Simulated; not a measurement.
Molecular dynamics on a 2×2×1 supercell (12 atoms) of PdTe₂ (P-3m1), relaxed with r2SCAN+rVV10. Forces come from PBE in a PAW code: a Nosé-Hoover thermostat at fixed volume, 200 K, steps of 3 fs. Spin polarisation is off, nuclei are classical, and the run is far too short for thermal averages.

```yaml
crystal:
  lattice:
    - [8.1072528125, 0.0, 0.0]
    - [-4.0536264062, 7.0210868905, 0.0]
    - [0.0, 0.0, 5.1831204993]
  atoms:
    - { symbol: Te, position: [0.1666666667, 0.3333333333, 0.2631558242] }
    - { symbol: Te, position: [0.3333333333, 0.1666666667, 0.7368441758] }
    - { symbol: Pd, position: [0.0, 0.0, 0.0] }
    - { symbol: Te, position: [0.1666666667, 0.8333333333, 0.2631558242] }
    - { symbol: Te, position: [0.3333333333, 0.6666666667, 0.7368441758] }
    - { symbol: Pd, position: [0.0, 0.5, 0.0] }
    - { symbol: Te, position: [0.6666666667, 0.3333333333, 0.2631558242] }
    - { symbol: Te, position: [0.8333333333, 0.1666666667, 0.7368441758] }
    - { symbol: Pd, position: [0.5, 0.0, 0.0] }
    - { symbol: Te, position: [0.6666666667, 0.8333333333, 0.2631558242] }
    - { symbol: Te, position: [0.8333333333, 0.6666666667, 0.7368441758] }
    - { symbol: Pd, position: [0.5, 0.5, 0.0] }
kpoints:
  mp_grid: { grid: [3, 3, 4] }
hamiltonian:
  xc: pbe
scf:
  occupations: { method: fermi_dirac, width: 0.02 }
md:
  ensemble: nvt_nose_hoover
  temperature: 200
  timestep: 3.0
  n_steps: 30
  initial_velocities: maxwell_boltzmann
  seed: 8292
```

Run as `dft run input.yaml --threads 4 --pin off --max-ram 3686MiB --backend cpu --events-out ev --progress --plain --runs-dir out`. Wall time 6.2 min on 4 threads of Arm Neoverse V2, on a shared host; peak host memory 1.5 GiB.

| step | t (fs) | T (K) | free energy F from step 0 (meV/atom) | kinetic energy (meV/atom) | largest force (eV/Å) |
| --- | --- | --- | --- | --- | --- |
| 0 | 0 | 200 | 0.0 | 23.7 | 0.10 |
| 1 | 3 | 199 | 0.2 | 23.5 | 0.13 |
| 2 | 6 | 196 | 0.5 | 23.2 | 0.18 |
| 3 | 9 | 191 | 1.1 | 22.6 | 0.27 |
| 4 | 12 | 184 | 1.9 | 21.8 | 0.35 |
| 5 | 15 | 176 | 2.9 | 20.8 | 0.44 |
| 6 | 18 | 167 | 4.0 | 19.7 | 0.51 |
| 7 | 21 | 156 | 5.2 | 18.5 | 0.59 |
| 8 | 24 | 146 | 6.5 | 17.3 | 0.65 |
| 9 | 27 | 135 | 7.8 | 16.0 | 0.71 |
| 10 | 30 | 124 | 9.1 | 14.7 | 0.77 |
| 11 | 33 | 114 | 10.4 | 13.5 | 0.81 |
| 12 | 36 | 104 | 11.6 | 12.3 | 0.85 |
| 13 | 39 | 96 | 12.6 | 11.3 | 0.88 |
| 14 | 42 | 89 | 13.6 | 10.5 | 0.89 |
| 15 | 45 | 83 | 14.3 | 9.8 | 0.90 |
| 16 | 48 | 78 | 14.9 | 9.3 | 0.90 |
| 17 | 51 | 76 | 15.3 | 9.0 | 0.89 |
| 18 | 54 | 74 | 15.6 | 8.8 | 0.87 |
| 19 | 57 | 74 | 15.7 | 8.8 | 0.84 |
| 20 | 60 | 76 | 15.6 | 9.0 | 0.81 |
| 21 | 63 | 78 | 15.5 | 9.2 | 0.76 |
| 22 | 66 | 81 | 15.2 | 9.6 | 0.71 |
| 23 | 69 | 85 | 15.0 | 10.1 | 0.65 |
| 24 | 72 | 89 | 14.7 | 10.6 | 0.59 |
| 25 | 75 | 93 | 14.4 | 11.1 | 0.54 |
| 26 | 78 | 97 | 14.1 | 11.5 | 0.55 |
| 27 | 81 | 101 | 14.0 | 11.9 | 0.55 |
| 28 | 84 | 104 | 13.9 | 12.3 | 0.56 |
| 29 | 87 | 106 | 13.9 | 12.5 | 0.56 |
| 30 | 90 | 107 | 14.1 | 12.7 | 0.56 |

The temperature starts at 200 K, is lowest at step 18 (74 K, 54 fs) and ends at 107 K. The thermostat hasn't had time to restore it. The atoms start on their lattice sites with kinetic energy alone, so much of it first passes into potential energy. By the last step the atoms have moved 0.11 Å in the root mean square, the drift of the whole cell taken out, 0.20 Å at most.

Positions (Å) and forces (eV/Å) at step 30:
```
Te  -0.034   2.366   1.454     0.115   0.039  -0.205
Te   2.032   1.062   3.854    -0.012   0.280  -0.175
Pd   0.012  -0.028   0.008    -0.080   0.016  -0.012
Te  -1.971   5.899   1.287    -0.060  -0.047   0.331
Te  -0.017   4.633   3.827     0.016   0.012  -0.142
Pd  -2.040   3.509  -0.016    -0.084   0.072  -0.038
Te   4.049   2.518   1.458     0.060  -0.424  -0.266
Te   6.130   1.112   3.801    -0.136   0.216   0.059
Pd   4.115   0.088   0.047    -0.097  -0.268  -0.161
Te   2.041   5.851   1.347     0.006   0.026   0.107
Te   3.970   4.645   3.676     0.206  -0.150   0.501
Pd   1.985   3.450  -0.006     0.065   0.228   0.001
```
